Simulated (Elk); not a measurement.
Crystal: RbCl.

```
Rb Cl
1.0
     0.00000    3.27400    3.27400
     3.27400    0.00000    3.27400
     3.27400    3.27400    0.00000
Rb Cl
1 1
Cartesian
  0.0000 0.0000 0.0000
  3.2740 3.2740 3.2740
```

Base run:

```yaml
Program: Elk 11.2.3 (patched build)
Functional: PBEsol
Potentials_or_basis: APW+lo
rgkmax: 8
k_mesh: 7 × 7 × 7
Occupations: fermi-dirac, width 0.05 eV
Spin: no spin polarisation
```

Its results: band gap on the k mesh 4.91 eV, direct.

Problem. The run is repeated on the same cell with these changes: functional from PBEsol to LDA. What comes out?

Solution. Band gap on the k mesh 4.60 eV, direct.

Wall time of the runs with 2 atoms in the input: LDA band structure, 8.2 s; PBEsol band structure, 8.5 s. They ran on 4 threads of Arm Neoverse V1. Each time covers all that its run computed. The hosts were shared with other jobs.
